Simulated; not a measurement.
# Band topology of NaBi with spin–orbit coupling — the program, plane waves and PAW

Space group P4/mmm (No. 123), 2 atoms in the cell of the first input below: a = 3.405 Å, b = 3.405 Å, c = 4.867 Å, α = 90.00°, β = 90.00°, γ = 90.00°.

The structure comes from the Materials Project database of computed cells (whether it is a measured phase wasn't checked), taken without relaxation (pressure 1.1 GPa with this functional, without spin–orbit coupling). Functional: PBE.

Input:

```yaml
crystal:
  lattice:
    - [3.4052041013, 0.0, 0.0]
    - [0.0, 3.4052041013, 0.0]
    - [0.0, 0.0, 4.8671393079]
  atoms:
    - { symbol: Bi, position: [0.0, 0.0, 0.0] }
    - { symbol: Na, position: [0.5, 0.5, 0.5] }
basis:
  ecutwfc: 420
  ecutrho_ratio: 4
kpoints:
  mp_grid: { grid: [6, 6, 4] }
hamiltonian:
  xc: pbe
scf:
  occupations: { method: gaussian, width: 0.05 }
output:
  forces: true
  stress: true
  eigenvalues: true
  populations: true
  topological_invariants: true
magnetization:
  noncollinear: true
  spin_orbit: true
```

```bash
dft run input.yaml --threads 4 --pin off --max-ram 9216MiB --backend cpu --events-out ev --progress --plain --runs-dir out
```

Time: 8.1 s on 4 threads of Intel(R) Xeon(R) 6975P-C (Granite Rapids) (shared host), peak memory 0.79 GiB.

Without spin–orbit coupling the gap on a 10×10×8 mesh is 0.00 eV (the bands touch or overlap there). With it, in a separate run (self-consistent on 8×8×6, bands on 16×16×10), the bands overlap in energy by 2.77 eV (an overlap on a mesh is a lower bound, as the extrema may lie between its points). The indices are those of the lowest 24 bands, and their direct separation from the next band is open.

Odd-parity bands among them at the eight time-reversal-invariant momenta (inversion centre at 0.000 0.000 0.000):

```tsv
k	odd bands
0.0 0.0 0.0	8
0.0 0.0 0.5	6
0.0 0.5 0.0	6
0.0 0.5 0.5	10
0.5 0.0 0.0	6
0.5 0.0 0.5	10
0.5 0.5 0.0	10
0.5 0.5 0.5	6
```

Question: What are the Z2 indices by the rule of Fu and Kane?

Answer: Each Kramers pair counts once, so δ = (−1)^(odd bands / 2): +, −, −, −, −, −, −, −. The product of all eight gives ν0, the products over the planes k_i = 1/2 the weak indices: (1;000). The Wilson-loop planes give (1;000).

Question: The cell is scaled in volume by 0.96 and 1.05 with the atoms carried along. Do the indices change?

Answer: No.

| volume ratio | pressure with spin–orbit coupling (GPa) | smallest direct separation sampled (eV) | at k | separation | Z2 |
| --- | --- | --- | --- | --- | --- |
| 0.96 | 3.1 | 0.070 | 0.35 0.35 0.48 | open | (1;000) |
| 1.00 | 1.7 | 0.089 | 0.35 0.35 0.47 | open | (1;000) |
| 1.05 | 0.4 | 0.098 | 0.35 0.35 0.48 | open | (1;000) |

Caveats: bands overlap in energy, so the bands counted are not the filled states; the k-mesh was not tested.

The strong index comes from Γ, the only one of the eight momenta with positive δ. The switching between 6 and 10 odd bands elsewhere is not itself a band inversion: Na sits away from the chosen inversion centre, so the parity of its semicore states alternates with k. With these removed, the counts suggest that the top two Kramers pairs are both odd and Bi 6p-like at every momentum except Γ, where an even, probably s-like pair replaces one of them.

The metallicity fits simple electron counting. Even with full charge transfer from Na, the Bi 6p shell stays incomplete, and its broad bands cross the Fermi level. NaBi is therefore better described as a metal with a topologically nontrivial band manifold than as a topological insulator. The unchanged index under scaling is consistent with the separation staying open at all three volumes, though it narrows on compression. Whether surface states stand clear of the bulk continuum would need a surface calculation.
